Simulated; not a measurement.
## Will it converge? MgO

The cell (2 atoms) is MgO as an experimental structure (space group Fm-3m). Source: COD entry 9006755; it may be a high-temperature, high-pressure or metastable form.

```xyz
2
Lattice="0.0000 2.1285 2.1285 2.1285 0.0000 2.1285 2.1285 2.1285 0.0000" Properties=species:S:1:pos:R:3 pbc="T T T"
Mg    0.0000    0.0000    0.0000
O     2.1285    2.1285    2.1285
```

Site labels below count the atoms in this order, from 1.

These are results of an electronic-structure code, DFT, PBE, PAW, plane waves, scalar-relativistic, not measurements.

```
Plane-wave cutoff : 420 eV
k-point mesh      : 9×9×9 (Γ-centred)
Occupations       : Fermi–Dirac smearing, 0.05 eV
Valence electrons : 16
Spin              : off
```

The starting density is a sum of atomic densities corrected by a trained network, so it is already close to self-consistency.

Gaps of semilocal functionals run low against measured ones.

Default run: converged in 6 iterations, with a gap of 4.44 eV on the k-mesh. The search for lower states is off, and runs that name a mixer don't switch to direct minimisation.

What happens with k-point mesh 5x5x5 (limit 80 iterations)?

Converged in 6 iterations: free energy shifted by +1.0 meV/atom.

Change to cold smearing, width 2.0 eV (limit 80 iterations). Does it converge, and to what?

Converged in 11 iterations: free energy unchanged, zero-width estimate unchanged, the program narrowed the width to 0.65 eV on its way.

Outcome with cold smearing, width 0.8 eV (limit 80 iterations)?

Converged in 6 iterations: free energy unchanged, zero-width estimate unchanged, the program narrowed the width to 0.66 eV on its way.

Change to direct minimisation (limit 150 iterations). Does it converge, and to what?

Converged in 3 iterations: the same free energy.

Rank these settings by the iterations they needed, fewest first.
A. default SCF settings
B. direct minimisation
C. iteration limit 8

B (3), C (4), A (6).

Timing: 6 timed runs behind this (inputs of 2 atoms) took 0.55 to 1.2 s of wall time each (median 0.82 s), on 2 threads of Arm Neoverse V1. Launch command: `dft run input.yaml --threads 2 --pin off --max-ram 5120MiB --backend cpu --events-out ev --progress --plain --runs-dir out`. The hosts were shared with other jobs. The program was a development build.
